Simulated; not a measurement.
## Density of states of SrGaGeH

Space group P3m1 (No. 156). a = 4.222 Å, b = 4.222 Å, c = 4.969 Å, α = 90.00°, β = 90.00°, γ = 120.00°
| atom | site | symmetry | x | y | z |
| --- | --- | --- | --- | --- | --- |
| Sr | 1a | 3m. | 0.0000 | 0.0000 | 0.0000 |
| Ga | 1c | 3m. | 0.6667 | 0.3333 | 0.5585 |
| Ge | 1b | 3m. | 0.3333 | 0.6667 | 0.4402 |
| H | 1c | 3m. | 0.6667 | 0.3333 | 0.9056 |

The runs use the primitive cell with vectors (4.222, 0.000, 0.000), (-2.111, 3.656, 0.000), (0.000, 0.000, 4.969) Å, to which the k mesh refers.

The cell is COD entry 4124013, as deposited and not checked against the literature; nothing was relaxed.

Level of theory: DFT, PBE, all-electron LAPW, scalar-relativistic.

Numerical set-up: a Γ-centred 8×8×6 k mesh, Fermi–Dirac smearing of 0.03 eV, basis error target 1 meV/atom, no spin polarisation.

States per eV and cell, averaged over 0.4 eV, from -10.5 to 4.1 eV, with energies (bin centres) from the valence-band top; empty bins are left out. The partial columns, the largest 3 alone, are projections on Löwdin-orthogonalised atomic shells (those that the program's projection atoms carry: the occupied ones and, for some elements, an empty d or f shell; other empty shells have no column), summed over atoms of an element. Weights on diffuse s and p shells depend on that basis and aren't pure angular character.

| E (eV) | total | Ge 4p | Ga 4p | Ge 4s |
| --- | --- | --- | --- | --- |
| -10.4 | 0.08 | 0.00 | 0.00 | 0.03 |
| -10.0 | 0.51 | 0.02 | 0.03 | 0.20 |
| -9.6 | 0.80 | 0.04 | 0.08 | 0.32 |
| -9.2 | 0.88 | 0.06 | 0.13 | 0.36 |
| -8.8 | 1.08 | 0.07 | 0.18 | 0.48 |
| -8.4 | 1.35 | 0.08 | 0.27 | 0.66 |
| -8.0 | 0.28 | 0.01 | 0.07 | 0.16 |
| -7.2 | 0.22 | 0.04 | 0.02 | 0.02 |
| -6.8 | 1.34 | 0.24 | 0.18 | 0.21 |
| -6.4 | 1.08 | 0.16 | 0.18 | 0.20 |
| -6.0 | 1.44 | 0.13 | 0.31 | 0.25 |
| -5.6 | 0.62 | 0.04 | 0.13 | 0.12 |
| -5.2 | 0.29 | 0.01 | 0.06 | 0.06 |
| -4.8 | 0.02 | 0.00 | 0.00 | 0.00 |
| -4.4 | 0.05 | 0.01 | 0.02 | 0.00 |
| -4.0 | 1.32 | 0.33 | 0.43 | 0.02 |
| -3.6 | 1.49 | 0.46 | 0.49 | 0.03 |
| -3.2 | 1.22 | 0.42 | 0.39 | 0.03 |
| -2.8 | 1.11 | 0.46 | 0.39 | 0.03 |
| -2.4 | 1.15 | 0.53 | 0.42 | 0.03 |
| -2.0 | 1.42 | 0.70 | 0.53 | 0.03 |
| -1.6 | 1.37 | 0.77 | 0.40 | 0.03 |
| -1.2 | 2.85 | 1.85 | 0.41 | 0.06 |
| -0.8 | 2.52 | 1.61 | 0.33 | 0.04 |
| -0.4 | 0.48 | 0.28 | 0.10 | 0.00 |
| 0.0 | 0.02 | 0.01 | 0.00 | 0.00 |
| 0.8 | 0.17 | 0.02 | 0.06 | 0.02 |
| 1.2 | 0.81 | 0.09 | 0.25 | 0.08 |
| 1.6 | 1.83 | 0.26 | 0.50 | 0.18 |
| 2.0 | 2.10 | 0.33 | 0.43 | 0.17 |
| 2.4 | 2.31 | 0.28 | 0.50 | 0.15 |
| 2.8 | 2.13 | 0.23 | 0.37 | 0.08 |
| 3.2 | 3.10 | 0.34 | 0.50 | 0.09 |
| 3.6 | 2.73 | 0.36 | 0.43 | 0.08 |
| 4.0 | 2.99 | 0.38 | 0.44 | 0.09 |

Problem. Which of the resolved shells contributes most in the top eV of the valence band?

Solution. Ge 4p, with 63 % of all states there; Ga 4p follows with 14 %.

The run behind this (4 atoms in its input) needed 75 s (wall time) on one thread of Intel Xeon 6975P-C (Granite Rapids). Launch command: `dft run input.yaml --threads 1 --pin off --max-ram 3072MiB --backend cpu --events-out ev --progress --plain --runs-dir out`. The host was shared with other jobs. The program was a development build.
